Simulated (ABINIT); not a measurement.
# HfRu (Pm-3m) in ABINIT: a series of runs

The runs below take HfRu through relaxation of cell and atoms, single point, with LDA.

All numbers are computed with ABINIT 10.8.3 (patched build); they aren't measurements. Logs are shortened: lines on timing, memory, paths and dates and some standing lists are left out, and cuts for length are marked. The log counts tension as positive stress, the text compression.

## Step 1: Starting point

It takes space group Pm-3m (No. 221, cubic). Conventional cell: a = 3.233 Å, b = 3.233 Å, c = 3.233 Å, α = 90.00°, β = 90.00°, γ = 90.00°. Hf (site symmetry m-3m) has 8 Ru at 2.80 Å as nearest neighbours. Ru (site symmetry m-3m) has 8 Hf at 2.80 Å as nearest neighbours.

## Step 2: Relaxation of cell and atoms, LDA, spin-orbit coupling, no magnetisation

run.abi reads:

```
pp_dirpath "./"
pseudos "Hf.LDA_PW-JTH.xml, Ru.LDA_PW-JTH.xml"

acell 3*1.0 Angstrom
rprim
     3.2330000000     0.0000000000     0.0000000000
     0.0000000000     3.2330000000     0.0000000000
     0.0000000000     0.0000000000     3.2330000000
ntypat 2
znucl 72 44
natom 2
typat 1 2
chkprim 0
chksymtnons 0
tolsym 1.0e-6
xred
            0.0            0.0            0.0
            1/2            1/2            1/2

ecut 17.0
pawecutdg 34.0
ecutsm 0.5

kptopt 4
ngkpt 6 6 6
nshiftk 1
shiftk 0.0 0.0 0.0

ixc 7

nband 36
occopt 3
tsmear 0.05 eV

nspinor 2
nspden 1
pawspnorb 1

nstep 80
tolvrs 1.0e-10

iomode 3
prteig 0
prtebands 0
prtwf 0
prtden 0

ionmov 2
optcell 2
ntime 50
tolmxf 2.0e-5
dilatmx 1.08
```

Potentials or basis: JTH PAW LDA v2.0.

The run is started by

```bash
> abinit run.abi > log 2>&1
```

run.abo:

```text
.Version 10.8.3 of ABINIT
 Symmetries : space group P4 3 2 (#207); Bravais cP (primitive cubic)
================================================================================
 Values of the parameters that define the memory need of the present run
     intxc =       0    ionmov =       2      iscf =      17    lmnmax =      18
     lnmax =       6     mgfft =      27  mpssoang =       3    mqgrid =    3001
     natom =       2  nloc_mem =       2    nspden =       1   nspinor =       2
    nsppol =       1      nsym =      24    n1xccc =       1    ntypat =       2
    occopt =       3   xclevel =       1
       mpw =         976          nfft =       19683          nkpt =          20
 PAW method is used; the additional fine FFT grid is defined by:
   mgfftf=        36    nfftf =     46656
================================================================================
================================================================================

--------------------------------------------------------------------------------
------------- Echo of variables that govern the present computation ------------
--------------------------------------------------------------------------------
 -outvars: echo values of preprocessed input variables --------
            acell      1.8897261259E+00  1.8897261259E+00  1.8897261259E+00 Bohr
              amu      1.78490000E+02  1.01070000E+02
          chkprim           0
      chksymtnons           0
          dilatmx      1.08000000E+00
             ecut      1.70000000E+01 Hartree
           ecutsm      5.00000000E-01 Hartree
           ionmov           2
              ixc           7
           kptopt           4
         kptrlatt        6    0    0      0    6    0      0    0    6
          kptrlen      3.66569074E+01
            natom           2
            nband          36
            ngfft          27      27      27
          ngfftdg          36      36      36
             nkpt          20
          nspinor           2
            nstep          80
             nsym          24
            ntime          50
           ntypat           2
           occopt           3
          optcell           2
        pawcpxocc           2
        pawecutdg      3.40000000E+01 Hartree
        pawspnorb           1
           prtden           0
        prtebands           0
           prteig           0
            prtwf           0
            rprim      3.2330000000E+00  0.0000000000E+00  0.0000000000E+00
                       0.0000000000E+00  3.2330000000E+00  0.0000000000E+00
                       0.0000000000E+00  0.0000000000E+00  3.2330000000E+00
          spgroup         207
           tolmxf      2.00000000E-05
           tolsym      1.00000000E-06
           tolvrs      1.00000000E-10
           tsmear      1.83746611E-03 Hartree
            typat      1  2
           useylm           1
           xangst      0.0000000000E+00  0.0000000000E+00  0.0000000000E+00
                       1.6165000000E+00  1.6165000000E+00  1.6165000000E+00
            xcart      0.0000000000E+00  0.0000000000E+00  0.0000000000E+00
                       3.0547422825E+00  3.0547422825E+00  3.0547422825E+00
             xred      0.0000000000E+00  0.0000000000E+00  0.0000000000E+00
                       5.0000000000E-01  5.0000000000E-01  5.0000000000E-01
            znucl       72.00000   44.00000

================================================================================

 chkinp: Checking input parameters for consistency.

================================================================================
== DATASET  1 ==================================================================

--- !DatasetInfo
iteration_state: {dtset: 1, }
dimensions: {natom: 2, nkpt: 20, mband: 36, nsppol: 1, nspinor: 2, nspden: 1, mpw: 976, }
cutoff_energies: {ecut:  17.0, pawecutdg:  34.0, }
electrons: {nelect:   2.80000000E+01, charge:   0.00000000E+00, occopt:   3.00000000E+00, tsmear:   1.83746611E-03, }
meta: {optdriver: 0, ionmov: 2, optcell: 2, iscf: 17, paral_kgb: 0, }
...

 Exchange-correlation functional for the present dataset will be:
  LDA: Perdew-Wang 92 LSD fit to Ceperley-Alder data - ixc=7
  J.P.Perdew and Y.Wang, PRB 45, 13244 (1992)

 Real(R)+Recip(G) space primitive vectors, cartesian coordinates (Bohr,Bohr^-1):
 R(1)=  6.1094846  0.0000000  0.0000000  G(1)=  0.1636799  0.0000000  0.0000000
 R(2)=  0.0000000  6.1094846  0.0000000  G(2)=  0.0000000  0.1636799  0.0000000
 R(3)=  0.0000000  0.0000000  6.1094846  G(3)=  0.0000000  0.0000000  0.1636799
 Unit cell volume ucvol=  2.2804141E+02 bohr^3
 Angles (23,13,12)=  9.00000000E+01  9.00000000E+01  9.00000000E+01 degrees

 Coarse grid specifications (used for wave-functions):

 getcut: wavevector=  0.0000  0.0000  0.0000  ngfft=  27  27  27
         ecut(hartree)=     19.829   => boxcut(ratio)=   2.12303

 Fine grid specifications (used for densities):

 getcut: wavevector=  0.0000  0.0000  0.0000  ngfft=  36  36  36
         ecut(hartree)=     39.658   => boxcut(ratio)=   2.07859

--- Pseudopotential description ------------------------------------------------
- pspini: atom type   1  psp file is ./Hf.LDA_PW-JTH.xml
 Pseudopotential format is: paw10
 basis_size (lnmax)=  6 (lmn_size= 18), orbitals=   0   0   1   1   2   2
 Spheres core radius: rc_sph= 2.41119446
 Shapefunction is SIN type: shapef(r)=[sin(pi*r/rshp)/(pi*r/rshp)]**2
 Radius for shape functions =  2.41119446
 Compensation charge density is not taken into account in XC energy/potential

- pspini: atom type   2  psp file is ./Ru.LDA_PW-JTH.xml
 Pseudopotential format is: paw10
 basis_size (lnmax)=  6 (lmn_size= 18), orbitals=   0   0   1   1   2   2
 Spheres core radius: rc_sph= 2.21046734
 Shapefunction is SIN type: shapef(r)=[sin(pi*r/rshp)/(pi*r/rshp)]**2
 Radius for shape functions =  2.00219127
 Compensation charge density is not taken into account in XC energy/potential

   3.44111351E+03                                ecore*ucvol(ha*bohr**3)
--------------------------------------------------------------------------------

================================================================================

=== [ionmov= 2] Broyden-Fletcher-Goldfarb-Shanno method (forces)
================================================================================

--- Iteration: ( 1/50) Internal Cycle: (1/1)
--------------------------------------------------------------------------------

---SELF-CONSISTENT-FIELD CONVERGENCE--------------------------------------------
[... 490 lines left out ...]
 Difference of energy with previous step (new-old):
           Absolute (Ha)=-1.28566E-09
           Relative     =-8.78729E-12

 At Broyd/MD step   5, gradients are converged :
  max grad (force/stress) = 2.8612E-06 < tolmxf= 2.0000E-05 ha/bohr (free atoms)

================================================================================

 ----iterations are completed or convergence reached----

 Mean square residual over all n,k,spin=   95.830E-09; max=  48.521E-06
 reduced coordinates (array xred) for    2 atoms
       0.000000000000      0.000000000000      0.000000000000
       0.500000000000      0.500000000000      0.500000000000
 rms dE/dt=  0.0000E+00; max dE/dt=  0.0000E+00; dE/dt below (all hartree)
    1       0.000000000000      0.000000000000      0.000000000000
    2       0.000000000000      0.000000000000      0.000000000000

 cartesian coordinates (angstrom) at end:
    1      0.00000000000000     0.00000000000000     0.00000000000000
    2      1.59018470091502     1.59018470091502     1.59018470091502

 cartesian forces (hartree/bohr) at end:
    1     -0.00000000000000    -0.00000000000000    -0.00000000000000
    2     -0.00000000000000    -0.00000000000000    -0.00000000000000
 frms,max,avg= 0.0000000E+00 0.0000000E+00   0.000E+00  0.000E+00  0.000E+00 h/b

 cartesian forces (eV/Angstrom) at end:
    1     -0.00000000000000    -0.00000000000000    -0.00000000000000
    2     -0.00000000000000    -0.00000000000000    -0.00000000000000
 frms,max,avg= 0.0000000E+00 0.0000000E+00   0.000E+00  0.000E+00  0.000E+00 e/A
 length scales=  6.010027148676  6.010027148676  6.010027148676 bohr
              =  3.180369401830  3.180369401830  3.180369401830 angstroms
 Fermi (or HOMO) energy (hartree) =   0.19303   Average Vxc (hartree)=  -0.47381
 Eigenvalues (hartree) for nkpt=  20  k points:
 kpt#   1, nband= 36, wtk=  0.00463, kpt=  0.0000  0.0000  0.0000 (reduced coord)
  -2.47508   -2.47508   -2.08071   -2.08071   -1.45753   -1.45753   -1.33480   -1.33480
  -1.33480   -1.33480   -1.10203   -1.10203   -0.84138   -0.84138   -0.84138   -0.84138
  -0.10678   -0.10678   -0.00462   -0.00462   -0.00462   -0.00462    0.12295    0.12295
   0.12295    0.12295    0.13135    0.13135    0.26898    0.26898    0.26898    0.26898
   0.40280    0.40280    0.40280    0.40280
      occupation numbers for kpt#   1
   1.00000    1.00000    1.00000    1.00000    1.00000    1.00000    1.00000    1.00000
   1.00000    1.00000    1.00000    1.00000    1.00000    1.00000    1.00000    1.00000
   1.00000    1.00000    1.00000    1.00000    1.00000    1.00000    1.00000    1.00000
   1.00000    1.00000    1.00000    1.00000    0.00000    0.00000    0.00000    0.00000
   0.00000    0.00000    0.00000    0.00000
 prteigrs : prtvol=0 or 1, do not print more k-points.

--- !EnergyTerms
iteration_state     : {dtset: 1, itime: 5, icycle: 1, }
comment             : Components of total free energy in Hartree
kinetic             :  1.71200987747778E+01
hartree             :  2.18172033897685E+01
xc                  : -1.29229245248067E+01
Ewald energy        : -1.20037927332897E+02
psp_core            :  1.58514756424596E+01
local_psp           : -5.45253448800597E+01
PAW spherical_terms : -1.36108657577164E+01
internal            : -1.46308284688474E+02
'-kT*entropy'       : -3.57439338300236E-04
total_energy        : -1.46308642127812E+02
total_energy_eV     : -3.98126097206490E+03
...

--- !EnergyTermsDC
iteration_state     : {dtset: 1, itime: 5, icycle: 1, }
comment             : '"Double-counting" decomposition of free energy'
band_energy         : -2.20802355767767E+01
Ewald energy        : -1.20037927332897E+02
psp_core            :  1.58514756424596E+01
xc_dc               : -2.55776689602653E+01
PAW spherical_terms :  5.53606768379020E+00
internal            : -1.46308288543689E+02
'-kT*entropy'       : -3.57439338300236E-04
total_energy_dc     : -1.46308645983027E+02
total_energy_dc_eV  : -3.98126107697065E+03
...

--- !EnergyTermsWithPAWCore
iteration_state     : {dtset: 1, itime: 5, icycle: 1, }
comment             : 'Components of total free energy, including PAW core contributions'
Total energy        : -1.95962623971405E+04
Total energy DC     : -1.95962624009957E+04
Total energy (eV)   : -5.33241465066184E+05
Total energy DC (eV): -5.33241465171089E+05
...

 Cartesian components of stress tensor (hartree/bohr^3)
  sigma(1 1)=  2.86116741E-08  sigma(3 2)=  0.00000000E+00
  sigma(2 2)=  2.86116740E-08  sigma(3 1)=  0.00000000E+00
  sigma(3 3)=  2.86116740E-08  sigma(2 1)=  0.00000000E+00

-Cartesian components of stress tensor (GPa)         [Pressure= -8.4178E-04 GPa]
- sigma(1 1)=  8.41784513E-04  sigma(3 2)=  0.00000000E+00
- sigma(2 2)=  8.41784512E-04  sigma(3 1)=  0.00000000E+00
- sigma(3 3)=  8.41784510E-04  sigma(2 1)=  0.00000000E+00

== END DATASET(S) ==============================================================
================================================================================

 -outvars: echo values of variables after computation  --------
            acell      6.0100271487E+00  6.0100271487E+00  6.0100271487E+00 Bohr
           etotal     -1.4630864598E+02
            fcart     -0.0000000000E+00 -0.0000000000E+00 -0.0000000000E+00
                      -0.0000000000E+00 -0.0000000000E+00 -0.0000000000E+00
           strten      2.8611674058E-08  2.8611674016E-08  2.8611673961E-08
                       0.0000000000E+00  0.0000000000E+00  0.0000000000E+00
           xangst      0.0000000000E+00  0.0000000000E+00  0.0000000000E+00
                       1.5901847009E+00  1.5901847009E+00  1.5901847009E+00
             xred      0.0000000000E+00  0.0000000000E+00  0.0000000000E+00
                       5.0000000000E-01  5.0000000000E-01  5.0000000000E-01
 Calculation completed.
```

Run time: 3.9 min. Hardware: 1 thread of Arm Neoverse V1, shared host; peak memory 0.11 GiB.

Results:

- Free energy: -3981.2611 eV
- Relaxed volume: 16.08 Å³/atom
- Relaxed cell: a = 3.180 Å, b = 3.180 Å, c = 3.180 Å, α = 90.00°, β = 90.00°, γ = 90.00°
- Space group after relaxing (to 0.05 Å): Pm-3m (No. 221)
- Energy gained by relaxing: 26.3 meV/atom
- Ionic steps: 5
- Pressure after relaxing: 0.0 GPa
- Band gap on the k mesh: none (metal or under the smearing width)

The path:
```csv
step,energy change (eV),largest force (eV/Å),pressure (GPa),volume (Å³)
1,0.0000,0.0000,-9.94,33.79
2,-0.0448,0.0000,-4.03,32.78
3,-0.0525,0.0000,0.29,32.13
4,-0.0525,0.0000,-0.01,32.17
5,-0.0525,0.0000,0.00,32.17
```

Final structure:
```xyz
2
Lattice="3.1804 0.0000 0.0000 0.0000 3.1804 0.0000 0.0000 0.0000 3.1804" Properties=species:S:1:pos:R:3 pbc="T T T"
Hf    0.0000    0.0000    0.0000
Ru    1.5902    1.5902    1.5902
```

LDA usually gives volumes a few per cent too small. Zero-point motion and thermal expansion aren't in these numbers.

[end of part 1 of 2]
